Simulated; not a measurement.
**Calculated Ge-73 NMR of the central transition for Li₂GeF₆**

Cell: a Materials Project structure (computed, not necessarily an observed phase).

```cif
data_Li2GeF6
_symmetry_space_group_name_H-M 'P321'
_symmetry_Int_Tables_number 150
_cell_length_a 8.3334
_cell_length_b 8.3334
_cell_length_c 4.5355
_cell_angle_alpha 90.000
_cell_angle_beta 90.000
_cell_angle_gamma 120.000
loop_
_atom_site_label
_atom_site_type_symbol
_atom_site_symmetry_multiplicity
_atom_site_Wyckoff_symbol
_atom_site_fract_x
_atom_site_fract_y
_atom_site_fract_z
Li1 Li 3 e 0.7002 0.0000 0.0000
Li2 Li 3 f 0.6345 0.6345 0.5000
Ge7 Ge 2 d 0.6667 0.3333 0.0100
Ge9 Ge 1 b 0.0000 0.0000 0.5000
F10 F 6 g 0.0972 0.2069 0.7233
F13 F 6 g 0.4595 0.2224 0.7858
F19 F 6 g 0.4217 0.5489 0.7649
```

One atom of each set is listed.

Computed with an electronic-structure code: DFT, r2SCAN, plane waves and PAW, scalar-relativistic, 500 eV cutoff, Γ-centred 4×4×5 k-points, Fermi–Dirac smearing 0.02 eV.

Ge-73 has I = 9/2 and Q = -196.0 mb (Pyykkö 2018); at 35.2 T its Larmor frequency is ν₀ = 52.4 MHz. Only the quadrupole interaction is simulated: positions count from each site's isotropic chemical shift, and J coupling is left out, as are shift anisotropy and dipolar coupling, which fast spinning averages.

Task: What does the Ge-73 spectrum (fast magic-angle spinning) show for each site?

Result: 

| site | first shell | C_Q (MHz) | η | P_Q (MHz) | δ_QIS (ppm) | breadth (kHz) |
| --- | --- | --- | --- | --- | --- | --- |
| Ge7 | 6 F at 1.81 Å | -3.91 | 0.00 | 3.91 | -7.72 | 0.867 |
| Ge9 | 6 F at 1.81 Å | -4.26 | 0.00 | 4.26 | -9.19 | 1.03 |

δ_QIS = −(ν_Q²/30ν₀²)[I(I+1) − 3/4](1 + η²/3) × 10⁶ ppm with ν_Q = 3|C_Q|/[2I(2I−1)]; it falls as 1/B₀² in ppm, and the breadth as 1/B₀ in kHz.

An axis of threefold or higher order runs through Ge7 and Ge9, so V_zz lies along it and η is zero.

Time and hardware: the run behind this (27 atoms in its input) took 2.5 min on one thread of Arm Neoverse V1. The command was `dft run input.yaml --threads 1 --pin off --max-ram 2560MiB --backend cpu --events-out ev --progress --plain --runs-dir out`. The host was shared with other jobs. The program was a development build.
